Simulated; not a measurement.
AgAu:

```xyz
2
Lattice="1.4576 0.8415 4.7306 -1.4576 0.8415 4.7306 0.0000 -1.6831 4.7306" Properties=species:S:1:pos:R:3 pbc="T T T"
Au    0.0000    0.0000    7.0960
Ag    0.0000    0.0000    0.0000
```

The cell comes from a database or a generator and needn't be the stable form of this composition.

| Property | Result |
| --- | --- |
| Program | unnamed code |
| Task | relaxation of cell and atoms |
| Functional | PBEsol0 |
| Potentials or basis | built-in PAW |
| Cutoff | 420 eV (not typed: the program's choice for these potentials) |
| k mesh | 6 × 6 × 6 |
| Occupations | fermi-dirac, width 0.05 eV |
| Spin | no spin polarisation |

At the start: volume 17.41 Å³/atom.

Problem. How do energy, volume and symmetry change on relaxing?

Solution. It ends after 6 steps and the volume is 16.93 Å³/atom (-2.8 %); space group R-3m (No. 166, to 0.05 Å).

The path:
| step | energy change (eV) | largest force (eV/Å) | volume (Å³) |
| --- | --- | --- | --- |
| 1 | 0.0000 | 0.0000 | 34.82 |
| 2 | -0.0032 | 0.0000 | 32.61 |
| 3 | -0.0214 | 0.0000 | 33.84 |
| 4 | -0.0216 | 0.0000 | 33.82 |
| 5 | -0.0216 | 0.0000 | 33.85 |
| 6 | -0.0208 | 0.0000 | 33.85 |

Final structure:
```
Au Ag
1.0
     1.45847    0.84205    4.59386
    -1.45847    0.84205    4.59386
     0.00000   -1.68410    4.59386
Au Ag
1 1
Direct
  0.50000 0.50000 0.50000
  0.00000 0.00000 0.00000
```

Caveat: the k mesh is coarse (spacing up to 0.42 Å⁻¹), so the values aren't converged, least of all with exact exchange; the plane-wave basis is chosen anew once the cell has moved, so the energies of steps on either side of that aren't comparable; the PAW data sets come from PBE, with cores solved anew for the run's functional, which leaves a small shift of forces and pressure.

Timing: a run of the PBEsol0 cell relaxation behind this (2 atoms in its input) needed 4.2 min on 2 threads of Intel Xeon Platinum 8259CL (Skylake/Cascade Lake), with a peak memory of 1.5 GiB. Launch command: `dft run input.yaml --threads 2 --pin off --max-ram 5632MiB --backend cpu --events-out ev --progress --plain --runs-dir out`. The host was shared with other jobs. The program was a development build.
